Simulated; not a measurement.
Runs of the program on Li2Se. Symmetry: Fm-3m, No. 225, cubic system. The conventional cell has a = 6.005 Å, b = 6.005 Å, c = 6.005 Å, α = 90.00°, β = 90.00°, γ = 90.00°. Se (site symmetry m-3m) has 8 Li at 2.60 Å as nearest neighbours. Around Li (site symmetry -43m) lie 4 Se at 2.60 Å.

```tsv
task	level	k mesh	cutoff (eV)	smearing	screening (1/Å)	share of exact exchange	level	run kind	mesh quality	gap on the mesh (eV)
single point	HSE06 form with a typed share of exact exchange	4 × 4 × 4	420	fermi-dirac 0.05 eV	0.6	0.25	-	-	coarse	3.30
band structure	r2SCAN	8 × 8 × 8	500	fixed	-	-	r2scan	scf	not flagged	3.48
single point	HSE06 form with a typed share of exact exchange	4 × 4 × 4	420	fermi-dirac 0.05 eV	0.3	0.25	-	-	coarse	(a)
band structure	HSE06	6 × 6 × 6	420	fixed	-	-	hse06	scf	not flagged	3.82
```

Alike in all rows: potentials or basis built-in PAW; no spin polarisation; cell as given.

Question: Estimate the missing entries.

Answer: (a) 3.64.

Caveats: some runs use coarse meshes.

A k mesh can miss the band edges, and the runs leave out spin-orbit coupling on Se.

Not every run made on this cell is shown here.

Cost: 4 timed runs behind this (inputs of 3 atoms) took 1.9 to 27 s of wall time each, on 2 threads of AMD EPYC 7R13 (Zen 3) or Arm Neoverse V2, plus one NVIDIA H100 GPU for one of the runs. The hosts were shared, so the times are rough. The program was a development build.
